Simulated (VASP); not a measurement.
# Ni: density of states at the Fermi level

Ni, Fm-3m (no. 225), 1 atom in the cell. PBEsol, density of states on a second, denser mesh; PAW potentials Ni (PBE set).

## Input

INCAR:
```
PREC = Accurate ; ENCUT = 700
EDIFF = 1E-6 ; ISMEAR = -5
SIGMA = 0.05 ; LASPH = T
LREAL = F ; ALGO = Normal
NELM = 120 ; LWAVE = F
LCHARG = F ; NBANDS = 17
KPAR = 2 ; GGA = PS
ISPIN = 2 ; MAGMOM = 1
LMAXMIX = 4 ; NEDOS = 3001
KSPACING_OPT = 0.065
```

KPOINTS:
```
Automatic mesh
0
Gamma
  10 10 10
  0 0 0
```

POSCAR:
```
Ni
1.0
    0.0000000000      1.7375729330      1.7375729330
    1.7375729330      0.0000000000      1.7375729330
    1.7375729330      1.7375729330      0.0000000000
Ni
1
Direct
    0.0000000000      0.0000000000      0.0000000000
```

Commands:
```
cat potpaw_PBE.64/Ni/POTCAR > POTCAR
mpirun -np 2 vasp_std > vasp.out
```

## Result

- States at the Fermi level (1/eV/atom): 1.739
- Electronic specific heat, bare bands (mJ/mol-atom K²): 4.10
- Fermi level on the dense mesh (eV): 9.722
- k points of the second mesh: 2925

VASP 6.6.1 took 146 s on 2 cores (Intel Xeon 6975P-C (Granite Rapids)), a shared host.
